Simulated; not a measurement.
# Calculated gradients and hyperfine constants around a point defect for BN with a B vacancy

Defect: a B vacancy, cell charge -1, 35 atoms; a supercell of BN (space group P6_3/mmc) built from a structure deposited in the COD (the entry's cell lengths or inner coordinates differ somewhat from later room-temperature determinations), with all atoms left at the host's positions.

```
B N
1.0
     7.49472    0.00000    0.00000
    -3.74736    6.49062    0.00000
     0.00000    0.00000    6.63570
B N
17 18
Direct
  0.11111 0.55556 0.25000
  0.11111 0.88889 0.25000
  0.44444 0.22222 0.25000
  0.44444 0.55556 0.25000
  0.44444 0.88889 0.25000
  0.77778 0.22222 0.25000
  0.77778 0.55556 0.25000
  0.77778 0.88889 0.25000
  0.22222 0.11111 0.75000
  0.22222 0.44444 0.75000
  0.22222 0.77778 0.75000
  0.55556 0.11111 0.75000
  0.55556 0.44444 0.75000
  0.55556 0.77778 0.75000
  0.88889 0.11111 0.75000
  0.88889 0.44444 0.75000
  0.88889 0.77778 0.75000
  0.11111 0.22222 0.75000
  0.11111 0.55556 0.75000
  0.11111 0.88889 0.75000
  0.44444 0.22222 0.75000
  0.44444 0.55556 0.75000
  0.44444 0.88889 0.75000
  0.77778 0.22222 0.75000
  0.77778 0.55556 0.75000
  0.77778 0.88889 0.75000
  0.22222 0.11111 0.25000
  0.22222 0.44444 0.25000
  0.22222 0.77778 0.25000
  0.55556 0.11111 0.25000
  0.55556 0.44444 0.25000
  0.55556 0.77778 0.25000
  0.88889 0.11111 0.25000
  0.88889 0.44444 0.25000
  0.88889 0.77778 0.25000
```

Atom numbers follow the list; atoms alike are taken as one site, whose name carries the number of the first.

The vacancy sits at fractional position (0.1111, 0.2222, 0.2500).

Method: Kohn–Sham DFT, PBE, plane waves and PAW, scalar-relativistic, collinear spin, 420 eV cutoff, Γ-centred 3×3×3 k-points, Fermi–Dirac smearing 0.01 eV, cell charge -1. Start moments as typed (μB): 0 0 0 0 0 0 0 0 0 0 0 0 0 0 0 0 0 0 0 0 0 0 0 0 0 0 0.5 0.5 0 0 0 0 0.5 0 0 by atom.

Conventions: |V_zz| ≥ |V_yy| ≥ |V_xx|, η = (V_xx − V_yy)/V_zz, C_Q = eQV_zz/h.

Moments used: Q(14N) = 20.44 mb; Q(11B) = 40.59 mb.

A_iso = (2μ₀/3) g_e μB g_N μN ρ_s(0)/(2S h), the Fermi-contact part, from the all-electron spin density at the nucleus; none is given for heavy atoms that carry spin.

The last gradient column comes from a run on the pure host: its own cell of 4 atoms at the same lattice, PBE, 15×15×5 k-points, atoms as given. Small differences can come from the two k-meshes. Its pressure is 5 GPa.

Task: List the sites by distance from the defect with their parameters.

Result: The cell carries 2 unpaired electrons (S = 1).

```csv
site,atoms alike,distance (Å),V_zz (10²¹ V/m²),η,C_Q (MHz),V_zz (η) in the pure host,m (μB),A_iso (MHz)
N27,3,1.44,3.94,0.26,1.95,-0.26 (0.00),0.35,66.5 (14N)
B1,6,2.50,2.58,0.11,2.54,2.83 (0.00),0.01,7.9 (11B)
N31,3,2.88,0.49,0.83,0.241,-0.26 (0.00),0.01,0.0 (14N)
N18,1,3.32,-0.80,0.00,-0.397,-0.26 (0.00),0.00,-0.2 (14N)
B9,3,3.62,2.82,0.03,2.77,2.83 (0.00),0.00,0.0 (11B)
N29,3,3.82,-0.77,0.69,-0.378,-0.26 (0.00),0.03,8.4 (14N)
N19,6,4.15,-0.55,0.22,-0.271,-0.26 (0.00),0.00,-0.1 (14N)
B5,1,4.33,2.64,0.00,2.60,2.83 (0.00),0.00,-1.1 (11B)
B7,1,4.33,2.78,0.00,2.73,2.83 (0.00),0.00,-2.0 (11B)
B11,3,5.06,2.79,0.01,2.74,2.83 (0.00),0.00,0.0 (11B)
N25,1,5.45,-0.49,0.00,-0.242,-0.26 (0.00),0.00,0.0 (14N)
```

The nearest sites are listed, then the nearest (where missing) and the farthest of each element: 11 of 13 sites, with |V_zz| up to 2.78 on the others.

Against the pure host, among the host's own atoms, the gradient tensor moves most on N27 at 1.44 Å, by 3.81 along its most changed direction (V_zz from -0.26 to 3.94, now along another axis); on N25, the farthest listed (5.45 Å), it moves by 0.23. On N27 and N31 the largest value lies along another axis than in the host, so the two V_zz can't be compared directly.

The defect repeats with the cell of 35 atoms, so it feels its images. N18, B9, N29, N19, B5, B7 and B11 and others lie about as near to a second image as to the first, so V_zz and η there (zeros too) aren't those beside a lone defect. A uniform background compensates the cell's charge. With a gap of 0.7 eV on this mesh, small gradients can still move by 0.1 × 10²¹ V/m² or more as the k-mesh gets denser. The neighbours have not yet relaxed around the defect (largest force 2.1 eV/Å), and relaxing can change the values around it severalfold. Semilocal functionals spread defect spins too far and underestimate core polarisation.

The run took 80 s of wall time (80 s of CPU time) and 0.76 GiB at its peak, on 1 thread of Arm Neoverse V1 (aarch64; 8 cores open to the job, memory cap 3.0 GiB, no GPU), a shared host with a load of 0.4 a core.
